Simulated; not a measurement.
Rb$_{3}$AuO: levels along high-symmetry lines

```
CELL_PARAMETERS angstrom
5.50100 0.00000 0.00000
0.00000 5.50100 0.00000
0.00000 0.00000 5.50100
ATOMIC_POSITIONS crystal
Rb 0.50000 0.50000 0.00000
Rb 0.00000 0.50000 0.50000
Rb 0.50000 0.00000 0.50000
Au 0.00000 0.00000 0.00000
O 0.50000 0.50000 0.50000
```

Atom numbers follow the list: Rb1, Rb2, Rb3, Au4, O5.

The cell is COD entry 1510260, as deposited and not checked against the literature; nothing was relaxed.

Spin–orbit coupling is left out, though it moves levels of the heavy atoms by tenths of an eV or more.

Level of theory: DFT, PBE, all-electron LAPW, scalar-relativistic.

Settings: a Γ-centred 4×4×4 k mesh, Fermi–Dirac smearing of 0.02 eV, basis error target 0.5 meV/atom, no spin polarisation.

Points in fractions of the reciprocal vectors of this cell: Γ (0, 0, 0), X (0, 0.5, 0), M (0.5, 0.5, 0), R (0.5, 0.5, 0.5). The path joins them by straight lines in the order Γ–X–M–Γ–R–X–R–M; legs that retrace an earlier one aren't tabulated. Energies are in eV from the top of the valence band.

Problem. Metal or insulator at this level of theory?

Solution. An insulator or semiconductor: gap 0.12 eV, indirect from Γ to X (0, 0.5, 0) (so small a gap may close at points that the mesh and path miss).

Problem. Tabulate bands 57 to 63, counted from the lowest band of the run, along the path.

Solution. 
```
k (1/Å)  point  band 57  band 58  band 59  band 60  band 61  band 62  band 63
   0.00      Γ    -3.47     0.00     0.00     0.00     2.90     2.90     3.19
   0.14           -3.47    -0.13    -0.01    -0.01     2.10     2.97     2.97
   0.29           -3.32    -0.43    -0.04    -0.04     1.14     2.64     2.64
   0.43           -3.06    -0.71    -0.07    -0.07     0.40     2.42     2.42
   0.57      X    -2.93    -0.82    -0.08    -0.08     0.12     2.34     2.34
   0.71           -2.91    -0.85    -0.27    -0.10     0.28     2.07     2.29
   0.86           -2.85    -0.91    -0.61    -0.13     0.58     1.58     2.17
   1.00           -2.77    -0.99    -0.90    -0.17     0.90     1.20     2.06
   1.14      M    -2.74    -1.02    -1.02    -0.18     1.06     1.06     2.01
   1.34           -2.83    -0.87    -0.87    -0.15     0.96     1.18     2.11
   1.55           -3.11    -0.51    -0.50    -0.09     1.15     1.56     2.38
   1.75           -3.44    -0.15    -0.15    -0.03     2.03     2.18     2.82
   1.95      Γ    -3.47     0.00     0.00     0.00     2.90     2.90     3.19
   2.20           -3.38    -0.17    -0.16    -0.16     1.90     2.21     2.21
   2.44           -2.97    -0.61    -0.54    -0.54     1.08     1.80     1.80
   2.69           -2.87    -0.98    -0.93    -0.93     1.40     1.85     1.85
   2.94      R    -2.94    -1.09    -1.09    -1.09     1.99     1.99     1.99
   3.14           -2.89    -1.07    -0.98    -0.94     1.62     1.68     2.01
   3.34           -2.84    -0.99    -0.68    -0.58     0.96     1.48     2.10
   3.54           -2.90    -0.87    -0.32    -0.23     0.41     1.89     2.25
   3.75      X    -2.93    -0.82    -0.08    -0.08     0.12     2.34     2.34
   4.55      R    -2.94    -1.09    -1.09    -1.09     1.99     1.99     1.99
   4.70           -2.91    -1.08    -1.08    -0.97     1.80     1.80     2.00
   4.84           -2.84    -1.06    -1.06    -0.66     1.44     1.44     2.01
   4.98           -2.77    -1.03    -1.03    -0.33     1.16     1.16     2.01
   5.13      M    -2.74    -1.02    -1.02    -0.18     1.06     1.06     2.01
```

Kohn–Sham gaps of semilocal functionals usually fall short of measured ones.

Timing: the run behind this (5 atoms in its input) took 17 s of wall time on 2 threads (processor not recorded). The program was a development build.
